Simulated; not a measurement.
Pressure against volume: Cu

```
Cu
1.0
     0.00000    1.78872    1.78872
     1.78872    0.00000    1.78872
     1.78872    1.78872    0.00000
Cu
1
Direct
  0.00000 0.00000 0.00000
```

Conventional cell: a = 3.577 Å, b = 3.577 Å, c = 3.577 Å, α = 90.00°, β = 90.00°, γ = 90.00°. Cu (atom 1) has 12 Cu at 2.53 Å as nearest neighbours.

Structure from Materials Project entry mp-30 (possibly hypothetical), not relaxed further.

All numbers are computed: DFT, r2SCAN, all-electron LAPW, scalar-relativistic; DFT, r2SCAN, PAW with the program's default frozen-core files, scalar-relativistic.

For LAPW: a Γ-centred 17×17×17 k mesh, Fermi–Dirac smearing of 0.05 eV, basis error target 0.25 meV/atom, no spin polarisation. PAW takes a cutoff of 500 eV at this cell (files made with PBE, cores remade for this functional). The runs share mesh, smearing and spin set-up. Plane-wave (PAW) pressures include the program's estimate of the Pulay term.

The cell above is scaled evenly, with fractional coordinates and shape held.

```
V/V(cell)  V (Å³/atom)  P, LAPW (GPa)  P, PAW (GPa)  free energy over the lowest listed, PAW (meV/atom)
   0.9500       10.874           9.01          9.21                                                15.1
   0.9750       11.160           3.96          4.10                                                 3.3
   1.0000       11.446          -0.38         -0.28                                                 0.0
   1.0250       11.732          -4.11         -4.05                                                 3.9
   1.0500       12.018          -7.31         -7.27                                                14.1
```

(1) What do Birch–Murnaghan fits to the pressures give?

## Answers

(1) LAPW: V0 = 11.42 Å³/atom, B0 = 163 GPa, B0′ = 5.1; PAW: V0 = 11.43 Å³/atom, B0 = 164 GPa, B0′ = 5.1.

Timing: 10 timed runs behind this needed 4.4 to 18 s of wall time each (median 12 s), on one thread (processor not recorded). The program was a development build.
